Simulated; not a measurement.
**Al5HO8, one structure, two calculations**

Cell: an entry of the Crystallography Open Database (COD; perhaps a calculated or model structure), its atoms then relaxed with PBE in this cell.

Space group P6_3mc (No. 186); a = 5.6153, c = 8.8241 Å, γ = 120.00°.

```csv
site,Wyckoff,site symmetry,x,y,z
Al1,6c,.m.,0.3315,0.1657,0.1421
Al5,2b,3m.,0.3333,0.6667,0.3484
Al7,2b,3m.,0.6667,0.3333,0.4606
H,2a,3m.,0.0000,0.0000,0.9106
O13,6c,.m.,0.1658,0.8342,0.2450
O17,6c,.m.,0.0291,0.5145,0.5065
O21,2a,3m.,0.0000,0.0000,0.5226
O23,2b,3m.,0.6667,0.3333,0.2534
```

One atom of each set is listed.

First run. Method: Kohn–Sham DFT, PBE, plane waves and PAW, scalar-relativistic, 420 eV cutoff, Γ-centred 4×4×3 k-points, Fermi–Dirac smearing 0.02 eV.

```tsv
site	V_zz (10²¹ V/m²)	η
Al1	1.37	0.74
Al5	0.58	0.00
Al7	1.88	0.00
H	3.41	0.00
O13	-4.80	0.53
O17	3.09	0.03
O21	10.26	0.00
O23	2.59	0.00
```

Second run. The same atoms and settings, except that the functional is r2SCAN and the cutoff is 500 eV.

Question: Given the first result, estimate the second.

Answer: 

| site | V_zz | η | change of V_zz |
| --- | --- | --- | --- |
| Al1 | 1.36 | 0.72 | -0.01 |
| Al5 | 0.60 | 0.00 | +0.02 |
| Al7 | 1.88 | 0.00 | 0.00 |
| H | 3.33 | 0.00 | -0.08 |
| O13 | -4.82 | 0.51 | -0.02 |
| O17 | 3.03 | 0.06 | -0.06 |
| O21 | 10.62 | 0.00 | +0.36 |
| O23 | 2.54 | 0.00 | -0.05 |

The largest change of V_zz is on O21, from 10.26 to 10.62. In per cent, |V_zz| changes by 0 to +2 on Al, -2 on H, -2 to +3 on O (all sites that start above 0.5).

For the second run: At this cell the principal stresses reach 5 GPa in size with r2SCAN, which can matter for small gradients. The largest force is 0.4 eV/Å, so the atoms aren't at the calculated equilibrium and relaxing them would move these values. With these PAW files V_zz is typically within 2 to 3 % of all-electron values, but misses above 10 % occur on Al.

Run times: of two timed runs behind this (inputs of 28 atoms), the shorter took 59 s of wall time and the longer 69 s, on one thread of Arm Neoverse V1. Launch command: `dft run input.yaml --threads 1 --pin off --max-ram 2560MiB --backend cpu --events-out ev --progress --plain --runs-dir out`. The hosts were shared, so the times are rough. The program was a development build.
